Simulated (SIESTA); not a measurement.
Runs of SIESTA 5.4.2 on Sb. Symmetry: I4/mmm, No. 139, tetragonal system. Conventional cell: a = 3.153 Å, b = 3.153 Å, c = 5.424 Å, α = 90.00°, β = 90.00°, γ = 90.00°. Sb (site symmetry 4/mmm) has 12 Sb at 3.15 to 3.51 Å as nearest neighbours. This isn't the form of Sb at room conditions, which is rhombohedral.

```tsv
level	gap on the mesh (eV)	pressure (GPa)	relaxed volume (Å³/atom)
vdW-DF	none	0.0	31.23
VV10	none	0.0	(b)
vdW-DF-C09	none	0.0	27.51
optB88-vdW	none	0.0	29.42
PBE	none	-0.1	(a)
vdW-DF2	none	0.0	34.65
vdW-DF-cx	none	0.0	27.71
```

Alike in all rows: task relaxation of cell and atoms; potentials or basis PseudoDojo 0.4 standard (PBE files), DZP (energy shift 0.003 Ry; two zetas on semicore shells); no spin polarisation; cell relaxed; k mesh 12 × 12 × 12; smearing fermi-dirac 0.05 eV; grid cutoff 500 Ry; energy shift 0.003 Ry.

Question: Fill in the values left out.

Answer: (a) 28.44; (b) 29.65.

Caveats: the basis of atomic orbitals isn't converged, which shifts pressures, moduli and gaps; the potentials were made for another functional, which shifts forces and pressure (some runs); the volume moved by over 15 % (some runs); the non-local part is tabulated coarsely and may be off by about a percent (some runs).

A k mesh can miss the band edges, and the runs leave out spin-orbit coupling on Sb.

A gap of «none» marks a metal or a gap under the smearing width.

Wall times: VV10 cell relaxation, 94 s; PBE cell relaxation, 98 s; vdW-DF-cx cell relaxation, 2 min; vdW-DF-C09 cell relaxation, 2.6 min; optB88-vdW cell relaxation, 2.7 min; vdW-DF cell relaxation, 3.4 min; vdW-DF2 cell relaxation, 5.6 min. They ran on one thread of Arm Neoverse V2. Launch command of the longest: `siesta < Sb.fdf > Sb.out 2>&1`. The times give a sense of scale, and aren't a controlled comparison. The hosts were shared, so the times are rough.
